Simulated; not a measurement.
HfS₃ (P2_1/m), two-dimensional strain map

Level of theory: DFT PBE+D3(BJ), scalar-relativistic, plane waves, PAW. The runs took a 420 eV cutoff, a Γ-centred 6×8×4 mesh and Gaussian smearing (0.05 eV). Spin–orbit coupling is left out, which matters for the heavy elements here. No spin polarisation. Energies are free energies at this smearing, counted from the undisturbed cell; pressure is positive in compression.

Zero of the scan (relaxed at this level; it needn't be the usual structure):

```
CELL_PARAMETERS angstrom
5.05473 0.00000 0.02462
0.00000 3.58012 0.00000
-1.14368 0.00000 8.82536
ATOMIC_POSITIONS crystal
Hf 0.28384 0.75000 0.65642
Hf 0.71616 0.25000 0.34358
S 0.88155 0.75000 0.16600
S 0.11845 0.25000 0.83400
S 0.23788 0.25000 0.44535
S 0.76212 0.75000 0.55465
S 0.53216 0.25000 0.82989
S 0.46784 0.75000 0.17011
```

The cell is strained by p along both x and y and by q along z, fractional coordinates fixed. Points are written (p, q).

Energy above the undisturbed cell in meV/atom (a dash: not computed):

```
 p \ q  -0.080  -0.040  0.000  0.040  0.080
-0.080   481.4   347.1  263.7  222.9  217.6
 0.000    72.9       –    0.0      –   58.6
 0.080   154.8       –  175.1      –  292.9
```

Pressure in GPa:

| p \ q | -0.080 | -0.040 | 0.000 | 0.040 | 0.080 |
| --- | --- | --- | --- | --- | --- |
| -0.080 | 43.0 | 33.7 | 25.9 | 19.3 | 13.9 |
| 0.000 | 9.3 | – | 0.0 | – | -6.1 |
| 0.080 | -7.0 | – | -11.9 | – | -14.8 |

Gap on the k-mesh in eV:

```
 p \ q  -0.080  -0.040  0.000  0.040  0.080
-0.080    0.27    0.04   0.00   0.00   0.00
 0.000    0.94       –   1.03      –   0.61
 0.080    0.66       –   0.97      –   1.09
```

Where the gap reads zero the k-mesh, chosen for the insulator, is on the coarse side.

Cost: 11 runs of about 7.1 core-minutes in all, on Intel Xeon Platinum 8375C (Ice Lake) (shared hosts).